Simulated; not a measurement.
**Au: the effect of functional**

Au:

```
CELL_PARAMETERS angstrom
1.43899 -2.60606 0.00000
1.43899 2.60606 0.00000
0.00000 0.00000 4.98914
ATOMIC_POSITIONS crystal
Au 0.33467 0.66533 0.25000
Au 0.66533 0.33467 0.75000
```

This isn't the form of Au at room conditions, which is fcc.

The cell isn't the ideal one: volume scaled by 1.06.

Alike in all runs:

```yaml
Program: an electronic-structure code
Task: single point
Potentials_or_basis: all-electron LAPW, scalar-relativistic
Cutoff: 249 eV (chosen from the basis error)
Basis_error_allowed: 0.001 eV/atom
k_mesh: 11 × 11 × 6
Occupations: fermi-dirac, width 0.05 eV
Spin: no spin polarisation
```

```csv
functional,pressure (GPa)
LDA,-16.1
PBEsol,?
r2SCAN,-7.7
```

Task: What does the run with functional PBEsol give?

Result: Pressure -12.1 GPa.

Run times: 3 timed runs behind this (inputs of 2 atoms) needed 1.7 to 2.1 min of wall time each, on one thread of Intel Xeon at 2.5 GHz (Skylake/Cascade Lake). The hosts were shared, so the times are rough. The program was a development build.
